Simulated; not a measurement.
Relaxed structure of BH3 on the (100) surface of Pb, one molecule per 49.2 Å² (the molecule's atoms stand last):

```
CELL_PARAMETERS angstrom
7.01418 0.00000 0.00000
0.00000 7.01418 0.00000
0.00000 0.00000 24.60717
ATOMIC_POSITIONS crystal
Pb 0.25000 0.25000 0.32511
Pb 0.25000 0.75000 0.32511
Pb 0.75000 0.25000 0.32511
Pb 0.75000 0.75000 0.32511
Pb 0.50253 0.49813 0.42409
Pb 0.50037 0.00965 0.42776
Pb 0.00413 0.51511 0.43298
Pb 0.00192 0.00765 0.43137
Pb 0.75616 0.76320 0.53231
Pb 0.73773 0.27397 0.53498
Pb 0.21556 0.77370 0.54429
Pb 0.28162 0.27262 0.53378
B 0.93605 0.85623 0.62485
H 0.08875 0.79716 0.64148
H 0.80130 0.76136 0.63972
H 0.91830 0.02735 0.62172
```

These are results of an electronic-structure code, DFT PBE+D3(BJ), scalar-relativistic, plane waves, PAW, not measurements. Cutoff 420 eV; k points 3×3×1 on the computed 16-atom cell (Γ-centred); Gaussian smearing, width 0.10 eV; no spin polarisation. A dipole correction removes the field between periodic images along c.

The slab and the molecular layer are also computed alone at these places.

Question: How does the adsorption energy per molecule split into interaction and deformation?

Answer: E_ads = -0.803 eV: interaction of the rigid parts -1.134 eV, deformation of the slab +0.020 eV, deformation of the molecule with its lateral interactions +0.312 eV.

Question: How much charge moves across the plane at z = 14.35 Å, midway between slab and molecule?

Answer: About 0.03 electrons a cell move up to the molecule; half the integral of |Δρ| is 0.59 e.

Question: How does the density difference (whole less rigid parts, positive where electrons gather), summed over the plane, run along c?

Answer: (z (Å), Δρ (e/Å)): (6.02, -0.004), (6.15, -0.005), (6.43, -0.006), (6.56, -0.006), (6.70, -0.006), (6.84, -0.005), (7.11, -0.001), (7.25, 0.002), (7.38, 0.004), (7.66, 0.003), (7.79, 0.004), (7.93, 0.005), (8.07, 0.005), (8.34, 0.003), (8.48, 0.002), (8.61, 0.000), (8.89, -0.003), (9.02, -0.003), (9.16, -0.002), (9.43, 0.001), (9.57, 0.002), (9.71, 0.004), (9.84, 0.006), (10.12, 0.013), (10.25, 0.017), (10.39, 0.019), (10.66, 0.015), (10.80, 0.009), (10.94, 0.003), (11.07, -0.003), (11.35, -0.020), (11.48, -0.030), (11.62, -0.037), (11.89, -0.036), (12.03, -0.025), (12.17, -0.008), (12.30, 0.012), (12.58, 0.034), (12.71, 0.030), (12.85, 0.017), (13.12, -0.011), (13.26, -0.018), (13.40, -0.022), (13.53, -0.029), (13.81, -0.045), (13.94, -0.044), (14.08, -0.030), (14.35, 0.038), (14.49, 0.075), (14.63, 0.099), (14.76, 0.097), (15.04, -0.043), (15.17, -0.161), (15.31, -0.243), (15.58, -0.151), (15.72, -0.041), (15.86, 0.045), (16.13, 0.106), (16.27, 0.103), (16.40, 0.092), (16.54, 0.076), (16.81, 0.047), (16.95, 0.035), (17.09, 0.026), (17.36, 0.014), (17.50, 0.010), (17.64, 0.007), (17.77, 0.005), (18.05, 0.003), (18.18, 0.002)

An atom lies near a switch of its D3 coefficient C6 between reference coordination numbers, so the dispersion energy changes steeply there and can make or shift the minimum.

Wall times, where recorded: PBE+D3(BJ) cell relaxation, 1.3 s on 4 threads; PBE+D3(BJ) single point (3 runs, 4 to 16 atoms), 2.9 to 29 s each on 4 threads; PBE+D3(BJ) relaxation (5 runs, 4 to 16 atoms), 26 s to 8.4 min each on 1 to 4 threads. They ran on Arm Neoverse V1 or Intel Xeon 6975P-C (Granite Rapids), where recorded. Launch command of the longest: `dft run input.yaml --threads 4 --pin off --max-ram 10240MiB --backend cpu --events-out ev --progress --plain --runs-dir out`. Each time covers all that its run computed. Some hosts were shared, and the program was a development build.
